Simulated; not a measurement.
WN: levels along high-symmetry lines

```
CELL_PARAMETERS angstrom
0.00000 2.06500 2.06500
2.06500 0.00000 2.06500
2.06500 2.06500 0.00000
ATOMIC_POSITIONS crystal
W 0.00000 0.00000 0.00000
N 0.50000 0.50000 0.50000
```

Atoms are numbered in the order listed.

Conventional cell: a = 4.130 Å, b = 4.130 Å, c = 4.130 Å, α = 90.00°, β = 90.00°, γ = 90.00°. Around W (atom 1) lie 6 N at 2.06 Å. Around N (atom 2) lie 6 W at 2.06 Å.

The cell is a database entry far from equilibrium at this level of theory, probably a faulty or high-pressure entry; it serves as a test geometry alone.

Spin polarisation is left out, and whether a magnetic state lies lower isn't shown here.

No spin–orbit coupling, which matters for the heavy atoms here.

The calculation used DFT, PBE, all-electron LAPW, scalar-relativistic.

Numerical set-up: a Γ-centred 14×14×14 k mesh, Fermi–Dirac smearing of 0.08 eV, basis error target 0.25 meV/atom, no spin polarisation.

Points in fractions of the reciprocal vectors of this cell: Γ (0, 0, 0), X (0.5, 0, 0.5), U (0.625, 0.25, 0.625), K (0.375, 0.375, 0.75), L (0.5, 0.5, 0.5), W (0.5, 0.25, 0.75). The path joins them by straight lines in the order Γ–X–U–K–Γ–L–W–X; legs that retrace an earlier one aren't tabulated. Energies are in eV from the Fermi level.

(1) Metal or insulator at this level of theory?

(2) Tabulate bands 24 to 30, counted from the lowest band of the run, along the path.

Answers

(1) No gap opens: metallic or semimetallic.

(2) 
```json
{"k (1/Å)": "0.00", "point": "Γ", "band 24": "-4.70", "band 25": "-4.70", "band 26": "-3.85", "band 27": "-3.85", "band 28": "-3.85", "band 29": "-1.44", "band 30": "-1.44"}
{"k (1/Å)": "0.38", "point": "", "band 24": "-5.73", "band 25": "-5.73", "band 26": "-4.63", "band 27": "-1.90", "band 28": "-1.90", "band 29": "-1.15", "band 30": "1.07"}
{"k (1/Å)": "0.76", "point": "", "band 24": "-6.11", "band 25": "-6.11", "band 26": "-6.09", "band 27": "-0.38", "band 28": "0.74", "band 29": "0.74", "band 30": "2.78"}
{"k (1/Å)": "1.14", "point": "", "band 24": "-7.23", "band 25": "-5.82", "band 26": "-5.82", "band 27": "0.51", "band 28": "2.40", "band 29": "2.40", "band 30": "4.43"}
{"k (1/Å)": "1.52", "point": "X", "band 24": "-7.63", "band 25": "-5.56", "band 26": "-5.56", "band 27": "0.92", "band 28": "2.67", "band 29": "2.67", "band 30": "5.09"}
{"k (1/Å)": "1.66", "point": "", "band 24": "-7.76", "band 25": "-5.79", "band 26": "-5.46", "band 27": "1.26", "band 28": "2.59", "band 29": "2.61", "band 30": "5.12"}
{"k (1/Å)": "1.79", "point": "", "band 24": "-7.88", "band 25": "-6.36", "band 26": "-5.11", "band 27": "2.16", "band 28": "2.36", "band 29": "2.42", "band 30": "5.12"}
{"k (1/Å)": "1.92", "point": "", "band 24": "-8.00", "band 25": "-7.05", "band 26": "-4.47", "band 27": "2.00", "band 28": "2.14", "band 29": "3.37", "band 30": "4.97"}
{"k (1/Å)": "2.06", "point": "U", "band 24": "-8.14", "band 25": "-7.72", "band 26": "-3.57", "band 27": "1.52", "band 28": "1.78", "band 29": "4.65", "band 30": "4.73"}
{"k (1/Å)": "2.29", "point": "", "band 24": "-8.27", "band 25": "-8.14", "band 26": "-2.59", "band 27": "0.36", "band 28": "2.18", "band 29": "4.51", "band 30": "5.03"}
{"k (1/Å)": "2.53", "point": "", "band 24": "-8.38", "band 25": "-8.31", "band 26": "-1.20", "band 27": "-1.08", "band 28": "2.39", "band 29": "4.50", "band 30": "4.96"}
{"k (1/Å)": "2.76", "point": "", "band 24": "-8.27", "band 25": "-8.14", "band 26": "-2.59", "band 27": "0.36", "band 28": "2.18", "band 29": "4.51", "band 30": "5.03"}
{"k (1/Å)": "2.99", "point": "K", "band 24": "-8.14", "band 25": "-7.72", "band 26": "-3.57", "band 27": "1.52", "band 28": "1.78", "band 29": "4.65", "band 30": "4.73"}
{"k (1/Å)": "3.39", "point": "", "band 24": "-9.02", "band 25": "-8.34", "band 26": "-0.32", "band 27": "0.00", "band 28": "0.41", "band 29": "3.14", "band 30": "7.91"}
{"k (1/Å)": "3.80", "point": "", "band 24": "-8.76", "band 25": "-7.76", "band 26": "-2.14", "band 27": "-1.11", "band 28": "0.41", "band 29": "1.52", "band 30": "6.25"}
{"k (1/Å)": "4.20", "point": "", "band 24": "-6.89", "band 25": "-6.27", "band 26": "-3.41", "band 27": "-2.56", "band 28": "-2.22", "band 29": "-0.20", "band 30": "1.80"}
{"k (1/Å)": "4.60", "point": "Γ", "band 24": "-4.70", "band 25": "-4.70", "band 26": "-3.85", "band 27": "-3.85", "band 28": "-3.85", "band 29": "-1.44", "band 30": "-1.44"}
{"k (1/Å)": "4.93", "point": "", "band 24": "-6.24", "band 25": "-6.24", "band 26": "-3.20", "band 27": "-3.20", "band 28": "-2.85", "band 29": "0.43", "band 30": "0.43"}
{"k (1/Å)": "5.26", "point": "", "band 24": "-8.03", "band 25": "-8.03", "band 26": "-1.84", "band 27": "-1.84", "band 28": "-1.83", "band 29": "3.56", "band 30": "3.56"}
{"k (1/Å)": "5.59", "point": "", "band 24": "-9.19", "band 25": "-9.19", "band 26": "-0.22", "band 27": "-0.10", "band 28": "-0.10", "band 29": "5.44", "band 30": "6.51"}
{"k (1/Å)": "5.92", "point": "L", "band 24": "-9.59", "band 25": "-9.59", "band 26": "0.84", "band 27": "0.84", "band 28": "1.42", "band 29": "3.81", "band 30": "7.99"}
{"k (1/Å)": "6.19", "point": "", "band 24": "-9.37", "band 25": "-9.30", "band 26": "0.01", "band 27": "0.62", "band 28": "1.33", "band 29": "4.97", "band 30": "7.60"}
{"k (1/Å)": "6.46", "point": "", "band 24": "-8.82", "band 25": "-8.75", "band 26": "-0.90", "band 27": "-0.35", "band 28": "1.77", "band 29": "5.38", "band 30": "6.46"}
{"k (1/Å)": "6.73", "point": "", "band 24": "-8.38", "band 25": "-8.31", "band 26": "-1.20", "band 27": "-1.08", "band 28": "2.39", "band 29": "4.50", "band 30": "4.96"}
{"k (1/Å)": "7.00", "point": "W", "band 24": "-8.27", "band 25": "-8.27", "band 26": "-1.20", "band 27": "-1.20", "band 28": "2.68", "band 29": "4.06", "band 30": "4.19"}
{"k (1/Å)": "7.19", "point": "", "band 24": "-8.27", "band 25": "-8.15", "band 26": "-2.70", "band 27": "0.29", "band 28": "2.68", "band 29": "3.43", "band 30": "4.69"}
{"k (1/Å)": "7.38", "point": "", "band 24": "-7.98", "band 25": "-7.62", "band 26": "-4.05", "band 27": "1.55", "band 28": "2.57", "band 29": "2.68", "band 30": "5.06"}
{"k (1/Å)": "7.57", "point": "", "band 24": "-7.82", "band 25": "-6.26", "band 26": "-5.10", "band 27": "1.52", "band 28": "2.38", "band 29": "2.67", "band 30": "5.14"}
{"k (1/Å)": "7.76", "point": "X", "band 24": "-7.63", "band 25": "-5.56", "band 26": "-5.56", "band 27": "0.92", "band 28": "2.67", "band 29": "2.67", "band 30": "5.09"}
```

Cost: the run behind this (2 atoms in its input) took 15 s of wall time on one thread (processor not recorded). The program was a development build.
